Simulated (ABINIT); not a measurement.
# Au (Fm-3m) in ABINIT: further runs

The runs below take Au through equation of state, with PBE.

All numbers are computed with ABINIT 10.8.3 (patched build); they aren't measurements. Logs are shortened: lines on timing, memory, paths and dates and some standing lists are left out, and cuts for length are marked. The log counts tension as positive stress, the text compression.

**1. The crystal as given**

It takes space group Fm-3m (No. 225, cubic). Conventional cell: a = 4.070 Å, b = 4.070 Å, c = 4.070 Å, α = 90.00°, β = 90.00°, γ = 90.00°. Au (site symmetry m-3m) has 12 Au at 2.88 Å as nearest neighbours.

**2. Equation of state, PBE**

File run.abi:

```
# Datasets: one volume each
ndtset 7
getwfk -1
scalecart1 3*0.9795861087
scalecart2 3*0.9864848297
scalecart3 3*0.9932883884
scalecart4 3*1.0000000000
scalecart5 3*1.0066227096
scalecart6 3*1.0131594038
scalecart7 3*1.0196128224

# Pseudopotentials
pp_dirpath "./"
pseudos "Au.upf"

# Structure
acell 3*1.0
rprim
     0.0000000000     3.8455926636     3.8455926636
     3.8455926636     0.0000000000     3.8455926636
     3.8455926636     3.8455926636     0.0000000000
ntypat 1
znucl 79
natom 1
typat 1
xred
     0.0000000000     0.0000000000     0.0000000000

# Plane-wave basis
ecut 38.0

# k points
kptopt 1
ngkpt 11 11 11
nshiftk 1
shiftk 0.0 0.0 0.0

# Exchange and correlation
ixc 11

# Bands and occupations
nband 14
occopt 3
tsmear 0.00183747

# SCF cycle
nstep 100
tolvrs 1.0e-10

# Output
iomode 3
prtwf 1
prtden 0
prteig 0
prtebands 0
enunit 2
```

Potentials or basis: PseudoDojo NC SR PBE v0.4.1 standard.

Run with:

```sh
abinit run.abi > log 2>&1
```

run.abo:

```text
.Version 10.8.3 of ABINIT
 DATASET    1 : space group Fm -3 m (#225); Bravais cF (face-center cubic)
================================================================================
 Values of the parameters that define the memory need for DATASET  1.
     intxc =       0    ionmov =       0      iscf =       7    lmnmax =       7
     lnmax =       7     mgfft =      30  mpssoang =       4    mqgrid =    3001
     natom =       1  nloc_mem =       1    nspden =       1   nspinor =       1
    nsppol =       1      nsym =      48    n1xccc =    2501    ntypat =       1
    occopt =       3   xclevel =       2
       mpw =        1219          nfft =       27000          nkpt =          56
================================================================================
================================================================================
[... 61 lines left out ...]
 DATASET    7 : space group Fm -3 m (#225); Bravais cF (face-center cubic)
================================================================================
 Values of the parameters that define the memory need for DATASET  7.
     intxc =       0    ionmov =       0      iscf =       7    lmnmax =       7
     lnmax =       7     mgfft =      32  mpssoang =       4    mqgrid =    3001
     natom =       1  nloc_mem =       1    nspden =       1   nspinor =       1
    nsppol =       1      nsym =      48    n1xccc =    2501    ntypat =       1
    occopt =       3   xclevel =       2
       mpw =        1363          nfft =       32768          nkpt =          56
================================================================================
================================================================================

--------------------------------------------------------------------------------
------------- Echo of variables that govern the present computation ------------
--------------------------------------------------------------------------------
 -outvars: echo values of preprocessed input variables --------
            acell      1.0000000000E+00  1.0000000000E+00  1.0000000000E+00 Bohr
              amu      1.96966540E+02
             ecut      3.80000000E+01 Hartree
           enunit           2
           getwfk          -1
                       outvar_i_n : Printing only first  50 k-points.
              ixc          11
           jdtset        1    2    3    4    5    6    7
                       outvar_i_n : Printing only first  50 k-points.
         kptrlatt       11    0    0      0   11    0      0    0   11
          kptrlen1     5.86021543E+01
          kptrlen2     5.90148591E+01
          kptrlen3     5.94218710E+01
          kptrlen4     5.98233823E+01
          kptrlen5     6.02195752E+01
          kptrlen6     6.06106223E+01
          kptrlen7     6.09966877E+01
            natom           1
            nband          14
           ndtset           7
            ngfft1         30      30      30
            ngfft2         30      30      30
            ngfft3         30      30      30
            ngfft4         32      32      32
            ngfft5         32      32      32
            ngfft6         32      32      32
            ngfft7         32      32      32
             nkpt          56
            nstep         100
             nsym          48
           ntypat           1
                       prtocc : prtvol=0, do not print more k-points.
           occopt           3
           prtden           0
        prtebands           0
           prteig           0
            rprim1     0.0000000000E+00  3.7670891530E+00  3.7670891530E+00
                       3.7670891530E+00  0.0000000000E+00  3.7670891530E+00
                       3.7670891530E+00  3.7670891530E+00  0.0000000000E+00
            rprim2     0.0000000000E+00  3.7936188238E+00  3.7936188238E+00
                       3.7936188238E+00  0.0000000000E+00  3.7936188238E+00
                       3.7936188238E+00  3.7936188238E+00  0.0000000000E+00
            rprim3     0.0000000000E+00  3.8197825393E+00  3.8197825393E+00
                       3.8197825393E+00  0.0000000000E+00  3.8197825393E+00
                       3.8197825393E+00  3.8197825393E+00  0.0000000000E+00
            rprim4     0.0000000000E+00  3.8455926636E+00  3.8455926636E+00
                       3.8455926636E+00  0.0000000000E+00  3.8455926636E+00
                       3.8455926636E+00  3.8455926636E+00  0.0000000000E+00
            rprim5     0.0000000000E+00  3.8710609071E+00  3.8710609071E+00
                       3.8710609071E+00  0.0000000000E+00  3.8710609071E+00
                       3.8710609071E+00  3.8710609071E+00  0.0000000000E+00
            rprim6     0.0000000000E+00  3.8961983703E+00  3.8961983703E+00
                       3.8961983703E+00  0.0000000000E+00  3.8961983703E+00
                       3.8961983703E+00  3.8961983703E+00  0.0000000000E+00
            rprim7     0.0000000000E+00  3.9210155895E+00  3.9210155895E+00
                       3.9210155895E+00  0.0000000000E+00  3.9210155895E+00
                       3.9210155895E+00  3.9210155895E+00  0.0000000000E+00
          spgroup         225
           tolvrs      1.00000000E-10
           tsmear      1.83747000E-03 Hartree
            typat      1
                       outvars : Printing only first  50 k-points.
            znucl       79.00000

================================================================================

 chkinp: Checking input parameters for consistency, jdtset=   1.

 chkinp: Checking input parameters for consistency, jdtset=   2.

 chkinp: Checking input parameters for consistency, jdtset=   3.

 chkinp: Checking input parameters for consistency, jdtset=   4.
[... 22 lines left out ...]
 Real(R)+Recip(G) space primitive vectors, cartesian coordinates (Bohr,Bohr^-1):
 R(1)=  0.0000000  3.7670892  3.7670892  G(1)= -0.1327285  0.1327285  0.1327285
 R(2)=  3.7670892  0.0000000  3.7670892  G(2)=  0.1327285 -0.1327285  0.1327285
 R(3)=  3.7670892  3.7670892  0.0000000  G(3)=  0.1327285  0.1327285 -0.1327285
 Unit cell volume ucvol=  1.0691723E+02 bohr^3
 Angles (23,13,12)=  6.00000000E+01  6.00000000E+01  6.00000000E+01 degrees

 getcut: wavevector=  0.0000  0.0000  0.0000  ngfft=  30  30  30
         ecut(hartree)=     38.000   => boxcut(ratio)=   2.03154

--- Pseudopotential description ------------------------------------------------
- pspini: atom type   1  psp file is ./Au.upf
12 -101130 3 -1 1356                          pspcod,pspxc,lmax,lloc,mmax
     nproj     2     2     2     1

   6.12448423E+02                                ecore*ucvol(ha*bohr**3)
--------------------------------------------------------------------------------

================================================================================

--- !BeginCycle
iteration_state: {dtset: 1, }
solver: {iscf: 7, nstep: 100, nline: 4, wfoptalg: 0, }
tolerances: {tolvrs: 1.00E-10, }
...

     iter   Etot(hartree)      deltaE(h)  residm     vres2
 ETOT  1  -148.14843935619    -1.481E+02 1.668E-01 4.999E+01
 ETOT  2  -148.18527615988    -3.684E-02 8.136E-03 3.479E+01
 ETOT  3  -148.19479880764    -9.523E-03 4.208E-03 2.009E-02
 ETOT  4  -148.19480502830    -6.221E-06 6.239E-04 2.412E-04
 ETOT  5  -148.19480505494    -2.665E-08 1.781E-04 9.530E-06
 ETOT  6  -148.19480505671    -1.767E-09 9.226E-05 2.943E-08
 ETOT  7  -148.19480505672    -7.702E-12 2.429E-05 1.833E-10
 ETOT  8  -148.19480505671     1.165E-12 1.596E-05 2.271E-13
[... 996 lines left out ...]
 Cartesian components of stress tensor (hartree/bohr^3)
  sigma(1 1)= -1.18042296E-05  sigma(3 2)=  0.00000000E+00
  sigma(2 2)= -1.18042296E-05  sigma(3 1)=  0.00000000E+00
  sigma(3 3)= -1.18042296E-05  sigma(2 1)=  0.00000000E+00

-Cartesian components of stress tensor (GPa)         [Pressure=  3.4729E-01 GPa]
- sigma(1 1)= -3.47292426E-01  sigma(3 2)=  0.00000000E+00
- sigma(2 2)= -3.47292426E-01  sigma(3 1)=  0.00000000E+00
- sigma(3 3)= -3.47292426E-01  sigma(2 1)=  0.00000000E+00

== END DATASET(S) ==============================================================
================================================================================

 -outvars: echo values of variables after computation  --------
            acell      1.0000000000E+00  1.0000000000E+00  1.0000000000E+00 Bohr
           etotal1    -1.4819480506E+02
           etotal2    -1.4819651363E+02
           etotal3    -1.4819782433E+02
           etotal4    -1.4819878415E+02
           etotal5    -1.4819943466E+02
           etotal6    -1.4819981257E+02
           etotal7    -1.4819995069E+02
            fcart1    -0.0000000000E+00 -0.0000000000E+00 -0.0000000000E+00
            fcart2    -0.0000000000E+00 -0.0000000000E+00 -0.0000000000E+00
            fcart3    -0.0000000000E+00 -0.0000000000E+00 -0.0000000000E+00
            fcart4    -0.0000000000E+00 -0.0000000000E+00 -0.0000000000E+00
            fcart5    -0.0000000000E+00 -0.0000000000E+00 -0.0000000000E+00
            fcart6    -0.0000000000E+00 -0.0000000000E+00 -0.0000000000E+00
            fcart7    -0.0000000000E+00 -0.0000000000E+00 -0.0000000000E+00
            rprim1     0.0000000000E+00  3.7670891530E+00  3.7670891530E+00
                       3.7670891530E+00  0.0000000000E+00  3.7670891530E+00
                       3.7670891530E+00  3.7670891530E+00  0.0000000000E+00
            rprim2     0.0000000000E+00  3.7936188238E+00  3.7936188238E+00
                       3.7936188238E+00  0.0000000000E+00  3.7936188238E+00
                       3.7936188238E+00  3.7936188238E+00  0.0000000000E+00
            rprim3     0.0000000000E+00  3.8197825393E+00  3.8197825393E+00
                       3.8197825393E+00  0.0000000000E+00  3.8197825393E+00
[... 9 lines left out ...]
                       3.8961983703E+00  3.8961983703E+00  0.0000000000E+00
            rprim7     0.0000000000E+00  3.9210155895E+00  3.9210155895E+00
                       3.9210155895E+00  0.0000000000E+00  3.9210155895E+00
                       3.9210155895E+00  3.9210155895E+00  0.0000000000E+00
           strten1    -8.4536278698E-04 -8.4536278698E-04 -8.4536278698E-04
                       0.0000000000E+00  0.0000000000E+00  0.0000000000E+00
           strten2    -6.5930417019E-04 -6.5930417019E-04 -6.5930417019E-04
                       0.0000000000E+00  0.0000000000E+00  0.0000000000E+00
           strten3    -4.9518594855E-04 -4.9518594855E-04 -4.9518594855E-04
                       0.0000000000E+00  0.0000000000E+00  0.0000000000E+00
           strten4    -3.5047601412E-04 -3.5047601412E-04 -3.5047601412E-04
                       0.0000000000E+00  0.0000000000E+00  0.0000000000E+00
           strten5    -2.2292022272E-04 -2.2292022272E-04 -2.2292022272E-04
                       0.0000000000E+00  0.0000000000E+00  0.0000000000E+00
           strten6    -1.1059413188E-04 -1.1059413188E-04 -1.1059413188E-04
                       0.0000000000E+00  0.0000000000E+00  0.0000000000E+00
           strten7    -1.1804229638E-05 -1.1804229638E-05 -1.1804229638E-05
                       0.0000000000E+00  0.0000000000E+00  0.0000000000E+00
 Calculation completed.
```

It took 3.9 min on 1 thread of Arm Neoverse N1, shared host; peak memory 0.11 GiB.

What came out:

* Equilibrium volume: 17.91 Å³/atom (rough: see the caveat)
* Bulk modulus: 143 GPa (rough)

Energy against volume, from the lowest point:
```csv
volume (Å³/atom),energy (meV/atom)
15.843,140.02
16.181,93.53
16.518,57.86
16.855,31.74
17.192,14.04
17.529,3.76
17.866,0.00
```

Caveat: pressures at fixed basis lie under the slope of the energies; the minimum lies near or beyond the end of the volumes run.

**3. Equation of state, PBE**

run.abi is that of step 2.

Potentials or basis: PseudoDojo NC SR PBE v0.4 stringent.

Run with:

```sh
abinit run.abi > log 2>&1
```

run.abo:

```text
.Version 10.8.3 of ABINIT
 DATASET    1 : space group Fm -3 m (#225); Bravais cF (face-center cubic)
================================================================================
 Values of the parameters that define the memory need for DATASET  1.
     intxc =       0    ionmov =       0      iscf =       7    lmnmax =       7
     lnmax =       7     mgfft =      30  mpssoang =       4    mqgrid =    3001
     natom =       1  nloc_mem =       1    nspden =       1   nspinor =       1
    nsppol =       1      nsym =      48    n1xccc =    2501    ntypat =       1
    occopt =       3   xclevel =       2
       mpw =        1219          nfft =       27000          nkpt =          56
================================================================================
================================================================================
[... 61 lines left out ...]
 DATASET    7 : space group Fm -3 m (#225); Bravais cF (face-center cubic)
================================================================================
 Values of the parameters that define the memory need for DATASET  7.
     intxc =       0    ionmov =       0      iscf =       7    lmnmax =       7
     lnmax =       7     mgfft =      32  mpssoang =       4    mqgrid =    3001
     natom =       1  nloc_mem =       1    nspden =       1   nspinor =       1
    nsppol =       1      nsym =      48    n1xccc =    2501    ntypat =       1
    occopt =       3   xclevel =       2
       mpw =        1363          nfft =       32768          nkpt =          56
================================================================================
================================================================================
[... 1145 lines left out ...]
            acell      1.0000000000E+00  1.0000000000E+00  1.0000000000E+00 Bohr
           etotal1    -1.4819480506E+02
           etotal2    -1.4819651363E+02
           etotal3    -1.4819782433E+02
           etotal4    -1.4819878415E+02
           etotal5    -1.4819943466E+02
           etotal6    -1.4819981257E+02
           etotal7    -1.4819995069E+02
            fcart1    -0.0000000000E+00 -0.0000000000E+00 -0.0000000000E+00
            fcart2    -0.0000000000E+00 -0.0000000000E+00 -0.0000000000E+00
            fcart3    -0.0000000000E+00 -0.0000000000E+00 -0.0000000000E+00
            fcart4    -0.0000000000E+00 -0.0000000000E+00 -0.0000000000E+00
            fcart5    -0.0000000000E+00 -0.0000000000E+00 -0.0000000000E+00
            fcart6    -0.0000000000E+00 -0.0000000000E+00 -0.0000000000E+00
            fcart7    -0.0000000000E+00 -0.0000000000E+00 -0.0000000000E+00
            rprim1     0.0000000000E+00  3.7670891530E+00  3.7670891530E+00
                       3.7670891530E+00  0.0000000000E+00  3.7670891530E+00
                       3.7670891530E+00  3.7670891530E+00  0.0000000000E+00
[... 17 lines left out ...]
                       3.9210155895E+00  3.9210155895E+00  0.0000000000E+00
           strten1    -8.4536278698E-04 -8.4536278698E-04 -8.4536278698E-04
                       0.0000000000E+00  0.0000000000E+00  0.0000000000E+00
           strten2    -6.5930417019E-04 -6.5930417019E-04 -6.5930417019E-04
                       0.0000000000E+00  0.0000000000E+00  0.0000000000E+00
           strten3    -4.9518594855E-04 -4.9518594855E-04 -4.9518594855E-04
                       0.0000000000E+00  0.0000000000E+00  0.0000000000E+00
           strten4    -3.5047601412E-04 -3.5047601412E-04 -3.5047601412E-04
                       0.0000000000E+00  0.0000000000E+00  0.0000000000E+00
           strten5    -2.2292022272E-04 -2.2292022272E-04 -2.2292022272E-04
                       0.0000000000E+00  0.0000000000E+00  0.0000000000E+00
           strten6    -1.1059413188E-04 -1.1059413188E-04 -1.1059413188E-04
                       0.0000000000E+00  0.0000000000E+00  0.0000000000E+00
           strten7    -1.1804229638E-05 -1.1804229638E-05 -1.1804229638E-05
                       0.0000000000E+00  0.0000000000E+00  0.0000000000E+00
 Calculation completed.
```

Wall time 3.9 min (1 thread of Arm Neoverse N1, shared host); peak memory 0.1 GiB.

Results:

* Equilibrium volume: 17.91 Å³/atom (rough: see the caveat)
* Bulk modulus: 143 GPa (rough)

Energy against volume, from the lowest point:
| volume (Å³/atom) | energy (meV/atom) |
| --- | --- |
| 15.843 | 140.02 |
| 16.181 | 93.53 |
| 16.518 | 57.86 |
| 16.855 | 31.74 |
| 17.192 | 14.04 |
| 17.529 | 3.76 |
| 17.866 | 0.00 |

Caveat: pressures at fixed basis lie under the slope of the energies; the minimum lies near or beyond the end of the volumes run.

**4. Equation of state, PBE**

run.abi is that of step 3.

Potentials or basis: PseudoDojo NC SR PBE v0.5 standard.

Run with:

```sh
abinit run.abi > log 2>&1
```

Wall time 3.9 min (1 thread of Arm Neoverse N1, shared host); peak memory 0.11 GiB.

The run converged. Its results:

| Quantity | Value |
| --- | --- |
| Equilibrium volume | 17.91 Å³/atom (rough: see the caveat) |
| Bulk modulus | 143 GPa (rough) |

Energy against volume, from the lowest point:
```csv
volume (Å³/atom),energy (meV/atom)
15.843,140.02
16.181,93.53
16.518,57.86
16.855,31.74
17.192,14.04
17.529,3.76
17.866,0.00
```

Caveat: pressures at fixed basis lie under the slope of the energies; the minimum lies near or beyond the end of the volumes run.

**5. Equation of state, PBE**

run.abi is that of step 4.

Potentials or basis: PseudoDojo NC SR PBE v0.5 stringent.

Run with:

```sh
abinit run.abi > log 2>&1
```

Wall time 3.9 min (1 thread of Arm Neoverse N1, shared host); peak memory 0.11 GiB.

It converged, with:

| Property | Result |
| --- | --- |
| Equilibrium volume | 17.91 Å³/atom (rough: see the caveat) |
| Bulk modulus | 143 GPa (rough) |

Energy against volume, from the lowest point:
| volume (Å³/atom) | energy (meV/atom) |
| --- | --- |
| 15.843 | 140.02 |
| 16.181 | 93.53 |
| 16.518 | 57.86 |
| 16.855 | 31.74 |
| 17.192 | 14.04 |
| 17.529 | 3.76 |
| 17.866 | 0.00 |

Caveat: pressures at fixed basis lie under the slope of the energies; the minimum lies near or beyond the end of the volumes run. Spin-orbit coupling is left out, which matters for the levels of Au.

[end of part 1 of 2]
